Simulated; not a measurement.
Wires are cut from relaxed bulk SrHg (Pm-3m, 30.14 Å³/atom, gap on the mesh 0.00 eV); atoms and period are relaxed, and energies count from that bulk.

Level of theory: DFT PBEsol, scalar-relativistic, plane waves, PAW.

Cutoff 420 eV, Gaussian smearing of 0.05 eV, energies at zero smearing, symmetry of each start kept, no spin polarisation.

| start | atoms | k mesh | excess energy (eV per host atom) | line energy (eV/Å) | period (Å) | gap on the mesh (eV) |
| --- | --- | --- | --- | --- | --- | --- |
| [111] wire, 16 host atoms a period | 16 | 1×1×5 | 0.541 | 1.446 | 5.990 | 0.18 |
| [111] wire, 20 host atoms a period | 20 | 1×1×5 | 0.444 | 1.373 | 6.473 | 0 |

Spin-orbit coupling is left out, which matters for the bands of heavy elements. An odd mesh misses points on the zone edge, so a gap read on it can be too wide.

Gaps under about 0.2 eV rest on few k points and may close between them. Each run keeps its start's symmetry and one magnetic start, so lower states can exist.

Cost: 2 runs of about 18 core-minutes in all, on Intel Xeon 6975P-C (Granite Rapids) (shared hosts).